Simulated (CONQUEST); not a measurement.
# GaS (P1) in CONQUEST: convergence with scf tolerance

Aim: find how far scf tolerance must go before the results for GaS settle, at PBE. This setting moves, with any that are tied to it; all else stays.

All numbers are computed with CONQUEST 1.3; they aren't measurements. Logs are shortened: lines on timing, memory, paths and dates and some standing lists are left out, and cuts for length are marked.

**1. The cell of the first run**

The typed cell holds 16 atoms: a = 3.585 Å, b = 6.209 Å, c = 15.500 Å, α = 90.00°, β = 90.00°, γ = 90.00°.

The cell isn't the ideal one: atoms moved at random.

**2. With scf tolerance 0.01**

Conquest_input

```
IO.Title GaS
IO.Coordinates coords.dat
IO.FractionalAtomicCoords T
IO.Iprint 2
IO.Iprint_init 1
General.NumberOfSpecies 2
General.PseudopotentialType hamann
AtomMove.TypeOfRun static
AtomMove.FullStress T
Grid.GridCutoff 120
DM.SolutionMethod diagon
Diag.MPMesh T
Diag.GammaCentred T
Diag.MPMeshX 6
Diag.MPMeshY 3
Diag.MPMeshZ 2
Diag.kT 0.00183747
minE.SCTolerance 0.01
SC.MaxIters 100
IO.AtomChargeOutput T
SC.KerkerPreCondition T
SC.KerkerFactor 0.3
SC.LinearMixingFactor 0.3
%block ChemicalSpeciesLabel
1 69.720 Ga
2 32.070 S
%endblock
```

coords.dat

```
    6.7746681568     0.0000000000     0.0000000000
    0.0000000000    11.7340694517     0.0000000000
    0.0000000000     0.0000000000    29.2907549317
16
  0.0112230000   0.3439430000   0.1703700000 1 T T T
  0.5112230000   0.8439430000   0.1703700000 1 T T T
  0.0486590000   0.6622040000   0.6696330000 1 T T T
  0.5486590000   0.1622040000   0.6696330000 1 T T T
  0.4865480000   0.8323690000   0.3154100000 1 T T T
  0.9865480000   0.3323690000   0.3154100000 1 T T T
  0.0061920000   0.6978160000   0.8298960000 1 T T T
  0.5061920000   0.1978160000   0.8298960000 1 T T T
  0.4955705000   0.8437775000   0.5937050000 2 T T T
  0.9955705000   0.3437775000   0.5937050000 2 T T T
  0.4577660000   0.1582760000   0.0941000000 2 T T T
  0.9577660000   0.6582760000   0.0941000000 2 T T T
  0.4940070000   0.8369400000   0.8969370000 2 T T T
  0.9940070000   0.3369400000   0.8969370000 2 T T T
  0.0249885000   0.6700445000   0.3978010000 2 T T T
  0.5249885000   0.1700445000   0.3978010000 2 T T T
```

Potentials or basis: PseudoDojo NC PBE, SZP, grid cutoff 120 Ha.

Started as:

```console
$ OMP_NUM_THREADS=1 Conquest
```

The program printed:

```text
Simulation cell dimensions:     6.7747 a0 x    11.7341 a0 x    29.2908 a0

      Atomic coordinates (a0)
         Atom         X         Y         Z  Species
            1    0.0760    4.0359    4.9903        1
            2    3.4634    9.9029    4.9903        1
            3    0.3296    7.7703   19.6141        1
            4    3.7170    1.9033   19.6141        1
            5    3.2962    9.7671    9.2386        1
            6    6.6835    3.9000    9.2386        1
[... 8 lines left out ...]
           15    0.1693    7.8623   11.6519        2
           16    3.5566    1.9953   11.6519        2

         Monkhorst-Pack mesh:   6 x   3 x   2 gamma-centred
        This calculation includes non-local pseudopotentials,
         with a maximum core radius of      8.05697590

    Job title: GaS
    Job to be run: static calculation

[... 5 lines left out ...]
      Using Fermi-Dirac smearing

    Integration grid size:     36 x   60 x  160

    Integration grid spacing:  0.188 a0 x 0.196 a0 x 0.183 a0

    Number of species:  2
    --------------------------------------------------------
    |   #  mass (au)  Charge (e)  SF Rad (a0)  NSF  Label  |
    --------------------------------------------------------
    |   1     69.720      13.000        8.409   14  Ga     |
    |   2     32.070       6.000        6.454    9  S      |
    --------------------------------------------------------
          SCF tolerance:                 0.01000000
          SCF iterations:               100

    The functional used will be GGA PBE96

           radial cut-off to be used is taken to be max PAO cut-off radius for this species:    8.056976

           greatest ang. mom. for making density from PAOs:  2

           radial cut-off to be used is taken to be max PAO cut-off radius for this species:    6.083497

           greatest ang. mom. for making density from PAOs:  2
    Minimum blocs/proc is     5400. Maximum blocs/proc is     5400
    set_atom_dens: In set_atomic_density, electrons :     152.000000000000
 matrix_size & matrix_size_padH =          184         184

    Screened ion int: energy:    -555.961485424994 Ha

    new_SC_potl: Starting.  Tolerance:  0.10000E-01

    PulayMixSC: Starting Pulay mixing, A_up =  0.300 A_dn =  0.300
    PulayMixSC: Spin non-polarised calculation.
    PulayMixSC: with Kerker preconditioning, q0 =  0.300
          Harris-Foulkes Energy            :      -700.221356194766372 Ha
          (TS=0 as O(N) or entropic contribution is negligible)
          DFT Total Energy                 :      -699.906915793318831 Ha
          Total number of electrons        :       151.999999999996078
    PulayMixSC: Pulay iteration     1 residual:              0.13363E-02
    PulayMixSC: reached SCF residual of  0.13363E-02 after      1 iterations
      | Number of electrons      =       152.000000
      |* band energy as 2Tr[K.H] =       -83.593829500226207 Ha
      |  screened ion-ion energy =      -555.961485424994407 Ha
      |  Ha correction           =        -0.379489981474131 Ha
      |  XC correction           =       -60.666041269545794 Ha
      |* Harris-Foulkes energy   =      -700.221356194766372 Ha
      |* DFT total energy        =      -699.906915793318831 Ha
      |  estimated accuracy      =        -0.314440401447541 Ha

    force: Forces on atoms (Ha/a0)
    force:  Atom   X              Y              Z
    force:     1  -0.0137273006  -0.0087856322  -0.2340502835
    force:     2  -0.0137273006  -0.0087856322  -0.2340502835
    force:     3  -0.0149202355  -0.0004413853  -0.1794902986
    force:     4  -0.0149202355  -0.0004413853  -0.1794902986
    force:     5   0.0119811419   0.0014002684   0.2589943341
    force:     6   0.0119811419   0.0014002684   0.2589943341
[... 8 lines left out ...]
    force:    15  -0.0227902089  -0.0086847203   0.0446142768
    force:    16  -0.0227902089  -0.0086847203   0.0446142768

    force: Maximum force :        0.25899433(Ha/a0) on atom         6 in z direction
    force: Force Residual:        0.15843816 Ha/a0
    force: Total stress:          3.92811961    -0.66015058     2.32068963 GPa
                            -0.66015058     5.11001179    -0.35484013
                             2.32068963    -0.35484013   -16.03445676
    force: Average pressure:      2.33210846 GPa

    force: Finished force
    get_E_and_F: Change in energy during last step of electronic optimisation: -0.70022E+03

    BIBLIOGRAPHY: Please consider citing the following references in the conquest.bib file

    CONQUEST:         Bowler2002pt, Miyazaki2004, Nakata2020
    Basis:            Bowler2019
    DM:               Bowler:2006xr
    Pseudopotentials: Hamann2013, Bowler2019
    XC functional:    Perdew1996
```

Run time: 3 min. Hardware: 1 thread of AMD EPYC (Zen 3), shared host; peak memory 2 GiB.

Results:

* Free energy: -19053.9938 eV
* Band gap on the k mesh: 1.84 eV
* Mulliken charges: Ga +0.68, +0.65, +0.66, +0.69; S -0.69, -0.66, -0.65, -0.68 e

**3. With scf tolerance 0.001**

Conquest_input: that of step 2 with these lines changed.

```diff
@@ -17,3 +17,3 @@
 Diag.kT 0.00183747
-minE.SCTolerance 0.01
+minE.SCTolerance 0.001
 SC.MaxIters 100
```

coords.dat is that of step 2.

Potentials or basis: PseudoDojo NC PBE, SZP, grid cutoff 120 Ha.

Started as:

```console
$ OMP_NUM_THREADS=1 Conquest
```

Run time: 3.5 min. Hardware: 1 thread of AMD EPYC (Zen 3), shared host; peak memory 2 GiB.

Results:

* Free energy: -19050.8339 eV
* Pressure: 0.1 GPa
* Band gap on the k mesh: 1.47 eV
* Mulliken charges: Ga +0.38, +0.36, +0.34, +0.41; S -0.39, -0.36, -0.38 e

**4. With scf tolerance 0.0001**

Conquest_input: that of step 3 with these lines changed.

```diff
@@ -17,3 +17,3 @@
 Diag.kT 0.00183747
-minE.SCTolerance 0.001
+minE.SCTolerance 0.0001
 SC.MaxIters 100
```

coords.dat is that of step 3.

Started as:

```console
$ OMP_NUM_THREADS=1 Conquest
```

It took 4.2 min on 1 thread of AMD EPYC (Zen 3), shared host; peak memory 2 GiB.

It converged, with:

* Free energy: -19050.7204 eV
* Pressure: 3.7 GPa
* Band gap on the k mesh: 1.42 eV
* Mulliken charges: Ga +0.33, +0.32, +0.30, +0.36; S -0.34, -0.32, -0.31 e

**5. With scf tolerance 1e-05**

Conquest_input: that of step 4 with these lines changed.

```diff
@@ -17,3 +17,3 @@
 Diag.kT 0.00183747
-minE.SCTolerance 0.0001
+minE.SCTolerance 1e-05
 SC.MaxIters 100
```

coords.dat is that of step 4.

Started as:

```console
$ OMP_NUM_THREADS=1 Conquest
```

It took 5.8 min on 1 thread of AMD EPYC (Zen 3), shared host; peak memory 2 GiB.

Results (log left out):

```yaml
Free_energy: -19050.6877 eV
Pressure: 5.5 GPa
Largest_force: 3.542 eV/Å
Band_gap_on_the_k_mesh: 1.37 eV
Mulliken_charges: Ga +0.32, +0.33, +0.30, +0.35; S -0.33, -0.32, -0.35, -0.30 e
```

**6. With scf tolerance 1e-06**

Conquest_input: that of step 5 with these lines changed.

```diff
@@ -17,3 +17,3 @@
 Diag.kT 0.00183747
-minE.SCTolerance 1e-05
+minE.SCTolerance 1e-06
 SC.MaxIters 100
```

coords.dat is that of step 5.

Potentials or basis: PseudoDojo NC PBE, SZP, grid cutoff 120 Ha.

Started as:

```console
$ OMP_NUM_THREADS=1 Conquest
```

Wall time 10 min (1 thread of AMD EPYC (Zen 3), shared host); peak memory 2 GiB.

The run converged. Its results:

| Quantity | Value |
| --- | --- |
| Free energy | -19050.6869 eV |
| Pressure | 5.5 GPa |
| Largest force | 3.592 eV/Å |
| Band gap on the k mesh | 1.37 eV |
| Mulliken charges | Ga +0.32, +0.33, +0.30, +0.35; S -0.33, -0.32, -0.36, -0.29 e |

**7. With scf tolerance 1e-07**

Conquest_input: that of step 6 with these lines changed.

```diff
@@ -17,3 +17,3 @@
 Diag.kT 0.00183747
-minE.SCTolerance 1e-06
+minE.SCTolerance 1e-07
 SC.MaxIters 100
```

coords.dat is that of step 6.

Started as:

```console
$ OMP_NUM_THREADS=1 Conquest
```

It took 16 min on 1 thread of AMD EPYC (Zen 3), shared host; peak memory 2 GiB.

Results (log left out):

```
Free energy            : -19050.6869 eV
Pressure               : 5.5 GPa
Largest force          : 3.597 eV/Å
Band gap on the k mesh : 1.37 eV
Mulliken charges       : Ga +0.32, +0.33, +0.30, +0.35; S -0.33, -0.32, -0.36, -0.29 e
```

**8. Summary**

| scf tolerance | energy less the tightest run, at zero smearing (meV/atom) | pressure (GPa) | gap on the mesh (eV) | SCF cycles | CPU time (s) | peak memory (GiB) |
| --- | --- | --- | --- | --- | --- | --- |
| 0.01 | -206.68 | - | 1.844 | 1 | 150 | 2 |
| 0.001 | -9.19 | 0.14 | 1.470 | 3 | 180 | 2 |
| 0.0001 | -2.10 | 3.73 | 1.415 | 5 | 220 | 2 |
| 1e-05 | -0.05 | 5.50 | 1.373 | 11 | 320 | 2 |
| 1e-06 | 0.00 | 5.55 | 1.367 | 24 | 570 | 2 |
| 1e-07 | 0.00 | 5.54 | 1.366 | 42 | 890 | 2 |

Against the tightest run, the energy stays within 1 meV/atom from 1e-05 on; the pressure stays within 0.1 GPa from 1e-05 on; the gap on the mesh stays within 0.01 eV from 1e-05 on. The tightest run that finished is the yardstick and may itself not be fully converged.

Caveats: the atomic basis is small; an odd mesh through Γ misses points on the zone boundary, where band edges often lie; the basis of atomic orbitals isn't converged, which shifts pressures, moduli and gaps.
